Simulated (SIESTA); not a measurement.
The system is AgI.

```
I Ag
1.0
     0.00000    3.23650    3.23650
     3.23650    0.00000    3.23650
     3.23650    3.23650    0.00000
I Ag
1 1
Direct
  0.75000 0.75000 0.75000
  0.00000 0.00000 0.00000
```

Measurements of this composition are mostly on another form, of space group No. 229.

Base run:

- Program: SIESTA 5.4.2
- Functional: BLYP
- Potentials or basis: PseudoDojo 0.4 standard (PBE files)
- Basis: DZP (energy shift 0.003 Ry; two zetas on semicore shells)
- Grid cutoff: 800 Ry
- Energy shift: 0.003 Ry
- k mesh: 7 × 7 × 7
- Occupations: fermi-dirac, width 0.05 eV
- Spin: no spin polarisation

Its results: band gap on the k mesh 1.77 eV, direct; pressure 5.5 GPa.

The run is repeated on the same cell with these changes: functional from BLYP to vdW-DF-cx. What comes out?

Band gap on the k mesh 1.67 eV, direct; pressure 0.8 GPa.

Caveats: short orbitals over semicore shells can move pressures by several GPa; the potentials were made for another functional, which shifts forces and pressure; spin-orbit coupling is left out, which moves the levels of the heavy elements; the basis of atomic orbitals isn't converged, which shifts pressures, moduli and gaps.

Wall times with 2 atoms in the input: BLYP band structure, 17 s; vdW-DF-cx band structure, 47 s. They ran on one thread of Arm Neoverse V2. Launch command of the longer: `siesta AgI.fdf > AgI.out 2>&1`. Each time covers all that its run computed. The hosts were shared, so the times are rough.
